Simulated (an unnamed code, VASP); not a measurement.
CdI2: VASP beside the unnamed code

The input INCAR:

```
ALGO     = Normal         # electronic algorithm
EDIFF    = 1E-7           # SCF threshold, eV
ENCUT    = 520            # plane-wave cutoff, eV
GGA      = PS             # functional
ISIF     = 2              # what is computed and relaxed
ISMEAR   = -1             # smearing method
LASPH    = True           # aspherical terms in the spheres
LCHARG   = False          # write CHGCAR
LREAL    = False          # projectors in reciprocal space
LWAVE    = False          # write WAVECAR
NBANDS   = 20             # bands
NELM     = 100            # most SCF steps
PREC     = Accurate       # precision mode
SIGMA    = 0.05           # smearing width, eV
```

KPOINTS

```
k-points
0
Gamma
  7 7 4
```

POSCAR

```
CdI2
1.0
    4.2155159203      0.0000000000      0.0000000000
   -2.1077579601      3.6507438771      0.0000000000
    0.0000000000      0.0000000000      6.8129650559
I Cd
2 1
Direct
    0.6666666667      0.3333333333      0.7508000000
    0.3333333333      0.6666666667      0.2492000000
    0.0000000000      0.0000000000      0.0000000000
```

Contents of input.yaml:

```yaml
crystal:
  lattice:
    - [4.2155159203, 0.0, 0.0]
    - [-2.1077579601, 3.6507438771, 0.0]
    - [0.0, 0.0, 6.8129650559]
  atoms:
    - { symbol: I, position: [0.6666666667, 0.3333333333, 0.7508] }
    - { symbol: I, position: [0.3333333333, 0.6666666667, 0.2492] }
    - { symbol: Cd, position: [0.0, 0.0, 0.0] }
hamiltonian:
  xc: pbesol
  pseudopotentials: { kind: paw }
kpoints:
  mp_grid: { grid: [7, 7, 4] }
scf:
  occupations: { method: fermi_dirac, width: 0.05 }
output:
  forces: true
  stress: true
  eigenvalues: true
```

Change from the starting cell: volume scaled by 0.98.

Alike in both runs: task single point; functional PBEsol; k mesh 7 × 7 × 4; occupations fermi-dirac, width 0.05 eV; no spin polarisation.

|  | VASP | unnamed code |
| --- | --- | --- |
| version | VASP 6.6.1 | unnamed code |
| potentials or method | VASP PAW PBE potentials, release 64 (I, Cd) | unnamed-code PAW |
| plane-wave cutoff (eV) | 520 | 420 |
| valence electrons in the cell | 26 | 54 |

VASP gave:

| Item | Value |
| --- | --- |
| gap on the k mesh at the Fermi level (eV) | 2.35 |
| least direct gap on the mesh (eV) | 2.57 |
| pressure (GPa) | 0.5 |
| largest component of the traceless stress (GPa) | 0.09 |
| rms of the force components (eV/Å) | 0.021 |

Estimate the unnamed code's values.

gap on the k mesh at the Fermi level (eV): 2.36; least direct gap on the mesh (eV): 2.59; pressure (GPa): 0.3; largest component of the traceless stress (GPa): 0.10; rms of the force components (eV/Å): 0.008.

Atom by atom the forces differ by 0.013 eV/Å (rms over components). The functional is the same, so the differences come from potentials, cutoffs and numerics. The two sets of potentials don't hold the same shells in valence.

Caveats: spin-orbit coupling is left out, which moves the levels of the heavy elements; this functional lacks dispersion, which binds the layers, so the pressure and a relaxed spacing across them are unreliable; the PAW data sets were made with another functional, which shifts forces and pressure a little (VASP); an odd mesh through Γ misses points on the zone boundary, where band edges often lie (VASP); odd divisions of the mesh miss points on the zone boundary, where band edges often lie, so the gap on the mesh can be too wide (unnamed code); the PAW data sets come from PBE, with cores solved anew for the run's functional, which leaves a small shift of forces and pressure (unnamed code).

Time and hardware:

- unnamed code: 3.8 s of wall time on 2 threads of an Intel Xeon at 2.7 GHz, started by `dft run input.yaml --threads 2 --pin off --max-ram 5632MiB --backend cpu --events-out ev --progress --plain --runs-dir out`.

Each run was timed once on a host shared with other jobs, which can slow it. A run may also have computed things that aren't shown. The unnamed code was a development build. These times show the scale of the cost.
